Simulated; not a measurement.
**TaSe2 under changes of volume**

One of the cells (23.469 Å³/atom); the others are scaled copies at fixed shape and fractional positions:

```xyz
3
Lattice="3.5098 0.0000 0.0000 -1.7549 3.0396 0.0000 0.0000 0.0000 6.5996" Properties=species:S:1:pos:R:3 pbc="T T T"
Ta    0.0000    0.0000    0.0000
Se    0.0000    2.0264    1.6275
Se    1.7549    1.0132    4.9721
```

The cell is a database's computed one.

```yaml
Program: an electronic-structure code
Functional: PBEsol
Potentials_or_basis: built-in PAW
Cutoff: "420 eV (not typed: the program's choice for these potentials)"
k_mesh: 9 × 9 × 4
Occupations: fermi-dirac, width 0.05 eV
Spin: spin-orbit coupling, no magnetisation
```

| volume (Å³/atom) | energy over the lowest point (meV/atom) | pressure (GPa) | largest force (eV/Å) |
| --- | --- | --- | --- |
| 22.061 | 9.39 | 4.1 | 0.989 |
| 22.531 | ? | ? | ? |
| 23.000 | 0.00 | -0.7 | 0.324 |
| 23.469 | 5.03 | -2.7 | 0.026 |
| 23.939 | 15.66 | -4.5 | 0.251 |
| 24.408 | 31.31 | -6.1 | 0.508 |
| 24.878 | 51.47 | -7.6 | 0.747 |

Problem. What does the run at 22.531 Å³/atom give?

Solution. Energy over the lowest point 1.21 meV/atom; pressure 1.6 GPa; largest force 0.645 eV/Å.

Worked out: A Birch-Murnaghan fit of order 3 (a polynomial in V^(-2/3)) to the other rows has its minimum at 22.85 Å³/atom with B0 = V·E''(V) = 107 GPa and B' = 4.3 at fixed shape and positions, which overstates the stiffness. It gives 1.20 meV/atom at 22.531 Å³/atom, against the run's 1.21, and -dE/dV = 1.6 GPa, against 1.6.

Energies are extrapolated to zero smearing.

Caveats: this functional lacks dispersion, which binds the layers, so the pressure and a relaxed spacing across them are unreliable; the PAW data sets come from PBE, with cores solved anew for the run's functional, which leaves a small shift of forces and pressure.

Timing: 7 timed runs behind this (PBEsol single point with spin-orbit coupling; inputs of 3 atoms) took 15 to 23 s of wall time each (median 16 s), on 2 threads of Arm Neoverse V2. Launch command: `dft run input.yaml --threads 2 --pin off --max-ram 5120MiB --backend cpu --events-out ev --progress --plain --runs-dir out`. The hosts were shared, so the times are rough. The program was a development build.
